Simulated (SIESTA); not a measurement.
Crystal: TiPd.

```
Pd Ti
1.0
     3.18000    0.00000    0.00000
     0.00000    3.18000    0.00000
     0.00000    0.00000    3.18000
Pd Ti
1 1
Direct
  0.00000 0.00000 0.00000
  0.50000 0.50000 0.50000
```

* Program: SIESTA 5.4.2
* Task: relaxation of cell and atoms
* Functional: vdW-DF-C09
* Potentials or basis: PseudoDojo 0.4 standard (PBE files)
* Basis: DZP (energy shift 0.003 Ry; two zetas on semicore shells)
* Grid cutoff: 800 Ry
* Energy shift: 0.003 Ry
* k mesh: 6 × 6 × 6
* Occupations: fermi-dirac, width 0.05 eV
* Spin: no spin polarisation

At the start: pressure -7.2 GPa; volume 16.08 Å³/atom.

How do energy, volume and symmetry change on relaxing?

Over 5 steps the energy falls by 17.2 meV/atom and the volume is 15.36 Å³/atom (-4.5 %); space group Pm-3m (No. 221, to 0.05 Å).

The path:
```
step  energy change (eV)  largest force (eV/Å)  pressure (GPa)  volume (Å³)
   1              0.0000                0.0000           -7.15        32.16
   2             -0.0050                0.0000           -6.64        32.04
   3             -0.0344                0.0000            0.49        30.65
   4             -0.0344                0.0000           -0.18        30.77
   5             -0.0344                0.0000            0.07        30.72
```

Final structure:
```cif
data_structure
_symmetry_space_group_name_H-M 'P 1'
_symmetry_Int_Tables_number 1
_cell_length_a 3.1320
_cell_length_b 3.1320
_cell_length_c 3.1320
_cell_angle_alpha 90.000
_cell_angle_beta 90.000
_cell_angle_gamma 90.000
_cell_volume 30.72
loop_
_atom_site_label
_atom_site_type_symbol
_atom_site_fract_x
_atom_site_fract_y
_atom_site_fract_z
_atom_site_occupancy
Pd1 Pd 0.00000 0.00000 0.00000 1
Ti1 Ti 0.50000 0.50000 0.50000 1
```

Caveat: the potentials were made for another functional, which shifts forces and pressure; the basis of atomic orbitals isn't converged, which shifts pressures, moduli and gaps.

The vdW-DF-C09 cell relaxation behind this (2 atoms in its input) took 4.8 min of wall time on one thread of Intel Xeon 6975P-C (Granite Rapids). Launch command: `siesta < TiPd.fdf > TiPd.out 2>&1`. The host was shared with other jobs, which can slow a run.
